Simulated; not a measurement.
Input of a run:

Contents of input.yaml:

```yaml
crystal:
  lattice: { a: 3.1059, b: 3.1059, c: 4.9464, alpha: 90.0, beta: 90.0, gamma: 120.0000000001 }
  atoms:
    - { symbol: Ta, position: [0.667871, 0.329112, 0.757411] }
    - { symbol: Ta, position: [0.326264, 0.642179, 0.259335] }
    - { symbol: C, position: [-0.014938, -0.01293, -0.001766] }
kpoints:
  mp_grid: { grid: [10, 10, 6] }
  band_path:
    path:
      - [0.0, 0.0, 0.0]
      - [0.5, 0.0, 0.0]
      - [0.3333333333, 0.3333333333, 0.0]
      - [0.0, 0.0, 0.0]
      - [0.0, 0.0, 0.5]
      - [0.5, 0.0, 0.5]
      - [0.3333333333, 0.3333333333, 0.5]
      - [0.0, 0.0, 0.5]
    npoints: 6
scf:
  occupations: { method: fermi_dirac, width: 0.15 }
hamiltonian:
  xc: pbesol
  pseudopotentials:
    kind: all_electron
    lapw: { basis_error: 0.002 }
    relativity: none
  hubbard:
    sites: [{ species: Ta, l: d, u_eff: 4.5 }]
    double_counting: fll
    projectors: ortho-atomic
output:
  forces: true
  stress: true
  eigenvalues: true
  hubbard: {}
```

Potentials or basis: all-electron LAPW, non-relativistic.

Launch:

```bash
$ dft run input.yaml --threads 2 --pin off --max-ram 5120MiB --backend cpu --events-out ev --progress --plain --runs-dir out
```

**Question.** Predict the pressure.

**Answer.** 15.9 GPa.

**Question.** What does it give for the largest force?

**Answer.** 1.045 eV/Å.

Stress tensor (GPa, compression positive):
```
15.72 -0.26  0.00
-0.26 16.02  2.27
 0.00  2.27 15.81
```

Caveat: relativity is left out, which matters for the heavier elements; spin-orbit coupling is left out, which moves the levels of the heavy elements; U without spin polarisation on a metal has little footing; the U is typed as a test and isn't derived for this compound.

The PBEsol+U band structure behind this (3 atoms in its input) took 3.1 min (wall time) on 2 threads of Intel Xeon Platinum 8375C (Ice Lake), with a peak memory of 1.8 GiB. The host was shared, and the program was a development build.
